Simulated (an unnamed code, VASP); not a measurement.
## EuO, level by level in two programs

```xyz
2
Lattice="0.0000 2.6058 2.6058 2.6058 0.0000 2.6058 2.6058 2.6058 0.0000" Properties=species:S:1:pos:R:3 pbc="T T T"
Eu    0.0000    0.0000    0.0000
O     2.6058    2.6058    2.6058
```

Change from the starting cell: volume scaled by 1.04.

Single points on this cell with VASP 6.6.1 and the unnamed code. Each row is one pair of runs. Alike in all rows: spin: collinear, ferromagnetic start; k mesh: 9 × 9 × 9; smearing: fermi-dirac, width 0.05 eV; VASP's potentials, cutoff: VASP PAW PBE potentials, release 64 (Eu, O), 520 eV.

```csv
level,"unnamed code's potentials, cutoff","gap on the k mesh at the Fermi level (eV), VASP","gap on the k mesh at the Fermi level (eV), the unnamed code","pressure (GPa), VASP","pressure (GPa), the unnamed code","net moment per atom (μB), VASP","net moment per atom (μB), the unnamed code"
PBE,"unnamed-code PAW, 420 eV",none,none,-7.2,-6.9,3.49,3.49
PBE,"SSSP precision PAW, 1020 eV",none,none,-7.2,-7.0,3.49,3.49
PBEsol,"unnamed-code PAW, 420 eV",none,none,-11.8,-11.5,3.49,3.49
```

Pressure (GPa): the two programs differ by at most 0.3; net moment per atom (μB): the two programs differ by at most 0.002.

A gap of «none» marks a metal or a gap that the smearing closes.

Caveats: spin-orbit coupling is left out, which moves the levels of the heavy elements (some rows); a cell with one magnetic atom can't hold antiferromagnetic order, which such compounds often take (some rows); without U or exact exchange the f levels are misplaced, which can close gaps and shift moments and volumes (some rows); the PAW data sets were made with another functional, which shifts forces and pressure a little (VASP); the pressure holds a Pulay correction of +0.4 GPa for the finite cutoff (unnamed code); the pressure holds a Pulay correction of +0.5 GPa for the finite cutoff (unnamed code); the PAW data sets come from PBE, with cores solved anew for the run's functional, which leaves a small shift of forces and pressure (unnamed code).

Wall times: PBE single point in the unnamed code (2 runs), 2.8 to 4.8 s each on 1 to 2 threads; PBEsol single point in the unnamed code, 6.9 s on one thread. They ran on various AMD EPYC and Intel Xeon processors. The hosts were shared, so the times are rough. The unnamed code was a development build.
